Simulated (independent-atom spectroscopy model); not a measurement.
Peak areas are calculated for a homogeneous solid (computed cross sections, dipole angular factors, TPP-2M paths, tabulated binding energies of the elements, no chemical shifts). The TPP-2M gap parameter is set to 0, which shortens the paths if the solid is an insulator. Listed are full shells bound by more than 14 eV, with kinetic energy above 150 eV and area above 1 % of the strongest (a doublet is listed only if both partners pass the cuts on binding and kinetic energy, and then whole if its stronger partner passes 1 %); Auger lines and the 2s levels of N, O and F are left out, and shallow levels are bands in real solids. Conditions: photon energy 1486.7 eV, 90° between source and analyser; density 4.331 g/cm³.

Question: Every element of the compound shows at least one peak. Which elements are present, and in what ratio?

```
binding energy (eV)  relative intensity
               23.9                14.8
               24.9                10.4
               25.4                 4.7
               44.3                 3.7
               83.6                25.9
              137.1                 7.9
              346.2                25.7
              349.7                13.2
              438.4                21.5
              484.9               100.0
              493.2                68.8
              714.6                57.1
              756.5                26.6
              884.7                18.1
```

In this model the signal per atom, relative to the largest, is 1.00 for the peak at 484.9, 0.257 for the peak at 346.2.

Answer: CaSn. Assignments: 23.9 Sn 4d5/2, 24.9 Sn 4d3/2, 25.4 Ca 3p, 44.3 Ca 3s, 83.6 Sn 4p, 137.1 Sn 4s, 346.2 Ca 2p3/2, 349.7 Ca 2p1/2, 438.4 Ca 2s, 484.9 Sn 3d5/2, 493.2 Sn 3d3/2, 714.6 Sn 3p3/2, 756.5 Sn 3p1/2, 884.7 Sn 3s. Intensity over signal per atom gives Sn 100.0/1.00 ≈ 100, Ca 25.7/0.257 ≈ 100, in the ratio 1 : 1.
